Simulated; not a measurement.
Crystal: ThSi2.

```
Th Si
1.0
     3.98500    0.00000    0.00000
    -1.99250    3.45111    0.00000
     0.00000    0.00000    4.22000
Th Si
1 2
Direct
  0.00000 0.00000 0.00000
  0.66667 0.33333 0.50000
  0.33333 0.66667 0.50000
```

| Item | Value |
| --- | --- |
| Program | unnamed code |
| Task | relaxation of cell and atoms |
| Functional | revPBE |
| Potentials or basis | all-electron LAPW, scalar-relativistic |
| Basis error allowed | 0.002 eV/atom |
| k mesh | 8 × 8 × 6 |
| Occupations | fermi-dirac, width 0.05 eV |
| Spin | no spin polarisation |

At the start: volume 19.35 Å³/atom.

Task: How do energy, volume and symmetry change on relaxing?

Result: Over 5 steps the energy falls by 46.3 meV/atom and the volume is 20.69 Å³/atom (+7.0 %); space group P6/mmm (No. 191, to 0.05 Å).

The path:
```csv
step,energy change (eV),largest force (eV/Å),volume (Å³)
1,0.0000,0.0000,58.04
2,-0.0871,0.0000,63.12
3,-0.1389,0.0000,62.06
4,-0.1389,0.0000,62.07
5,-0.1390,0.0000,62.07
```

Final structure:
```xyz
3
Lattice="4.1457 0.0000 0.0000 -2.0729 3.5903 0.0000 0.0000 0.0000 4.1703" Properties=species:S:1:pos:R:3 pbc="T T T"
Th    0.0000    0.0000    0.0000
Si    2.0729    1.1968    2.0852
Si    0.0000    2.3935    2.0852
```

The revPBE cell relaxation behind this (3 atoms in its input) took 21 s (wall time) on 4 threads of AMD EPYC 7R43 (Zen 3), with a peak memory of 0.41 GiB. Command: `dft run input.yaml --threads 4 --pin off --max-ram 12288MiB --backend cpu --events-out ev --progress --plain --runs-dir out`. The host was shared, so the time is rough. The program was a development build.
